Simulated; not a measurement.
What DFT gives for Ba$_{3}$BPO$_{3}$

```yaml
crystal:
  lattice:
    - [2.77100, 4.79950, 0.00000]
    - [-2.77100, 4.79950, 0.00000]
    - [0.00000, 0.00000, 13.60417]
  atoms:
    - { symbol: O, position: [0.51980, 0.51980, 0.25000] }
    - { symbol: O, position: [0.48020, 0.03960, 0.75000] }
    - { symbol: O, position: [0.96040, 0.51980, 0.25000] }
    - { symbol: O, position: [0.48020, 0.48020, 0.75000] }
    - { symbol: O, position: [0.51980, 0.96040, 0.25000] }
    - { symbol: O, position: [0.03960, 0.48020, 0.75000] }
    - { symbol: B, position: [0.33330, 0.33340, 0.75000] }
    - { symbol: B, position: [0.66660, 0.66670, 0.25000] }
    - { symbol: Ba, position: [0.33330, 0.33340, 0.09766] }
    - { symbol: Ba, position: [0.66660, 0.66670, 0.59766] }
    - { symbol: Ba, position: [0.33330, 0.33340, 0.40234] }
    - { symbol: Ba, position: [0.66670, 0.66670, 0.90234] }
    - { symbol: Ba, position: [0.00000, 0.00000, 0.25000] }
    - { symbol: Ba, position: [0.00000, 0.00000, 0.75000] }
    - { symbol: P, position: [0.00000, 0.00000, 0.00000] }
    - { symbol: P, position: [0.00000, 0.00000, 0.50000] }
```

The numbers come from plane-wave PAW DFT: PBEsol, no spin polarisation, 420 eV, 6×6×2 Γ-centred k points, fermi-dirac occupations (width 0.1 eV). Nothing was relaxed.

**Forces.** The largest is on O3 (and as large on other atoms): 0.57 eV/Å, components (-0.50, -0.29, 0.00). It makes 0° with the line to a nearest neighbour, B8 at 1.41 Å, pointing towards it.
**Formation energy.** -2.31 eV an atom against the elements' usual phases (free molecules for gases, crystals otherwise, with no correction for O₂ or N₂), so it is bound against them; other compounds may still compete. Relaxing would lower it.
**Stress.** The pressure is -3.0 GPa (compression positive), so with the atoms held at these fractions the cell would first shrink. The principal stresses -3.5, -3.5, -2.1 GPa differ, so its shape would change too.
**Electronic structure.** The gap is 1.39 eV, indirect (the least direct gap found is 1.71 eV).

Origin: a database entry at a rescaled volume.

Run time: the run behind this (16 atoms in its input) took 90 s of wall time on one thread (processor not recorded). The program was a development build.
